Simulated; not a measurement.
Al$_{2}$O$_{3}$ (R-3), frozen normal mode

Computed with an electronic-structure code, DFT r2SCAN, scalar-relativistic, plane waves, PAW. Cutoff 500 eV, Γ-centred 6×6×6 k-points, Gaussian smearing of 0.05 eV. No spin polarisation. Energies are free energies at this smearing, counted from the undisturbed cell; pressure is positive in compression.

The undisturbed cell (relaxed at this level; this form isn't the usual structure):

```
Al O
1.0
     2.40092    1.38617    4.46845
    -2.40092    1.38617    4.46845
     0.00000   -2.77235    4.46845
Al O
4 6
Direct
  0.00000 0.00000 0.00000
  0.50000 0.50000 0.50000
  0.69325 0.69325 0.69325
  0.30675 0.30675 0.30675
  0.39628 0.10766 0.72059
  0.89234 0.27941 0.60372
  0.27941 0.60372 0.89234
  0.72059 0.39628 0.10766
  0.10766 0.72059 0.39628
  0.60372 0.89234 0.27941
```

A zone-centre mode of this cell is frozen in: each atom moves by x times its row below, so x is the largest displacement.
```
atom ux uy uz
 Al1   0.000   0.000   0.000
 Al2   0.000   0.000   0.000
 Al3  -0.287  -0.255   0.000
 Al4   0.287   0.255   0.000
  O5   0.661  -0.150  -0.164
  O6  -0.335  -0.802  -0.495
  O7   0.326  -0.043   0.332
  O8  -0.326   0.043  -0.332
  O9   0.335   0.802   0.495
 O10  -0.661   0.150   0.164
```

| x (Å) | ΔE (meV/cell) |
| --- | --- |
| -0.1200 | 893.9 |
| -0.0900 | 488.2 |
| -0.0600 | 211.4 |
| 0.0000 | 0.0 |
| 0.0300 | 49.8 |
| 0.0900 | 438.2 |
| 0.1200 | 773.3 |

**Question.** Predict the force along the mode (eV/Å) at each point.

**Answer.**
| x (Å) | force along the mode (eV/Å) |
| --- | --- |
| -0.1200 | 15.83 |
| -0.0900 | 11.30 |
| -0.0600 | 7.22 |
| 0.0000 | 0.00 |
| 0.0300 | -3.30 |
| 0.0900 | -9.61 |
| 0.1200 | -12.73 |

Cost: 7 of the runs behind this (r2SCAN single point; inputs of 10 atoms) took 9.8 to 21 s of wall time each (median 21 s), on 2 threads of Arm Neoverse V2. Launch command: `dft run input.yaml --threads 2 --pin off --max-ram 5120MiB --backend cpu --events-out ev --progress --plain --runs-dir out`. The hosts were shared, so the times are rough. The program was a development build.
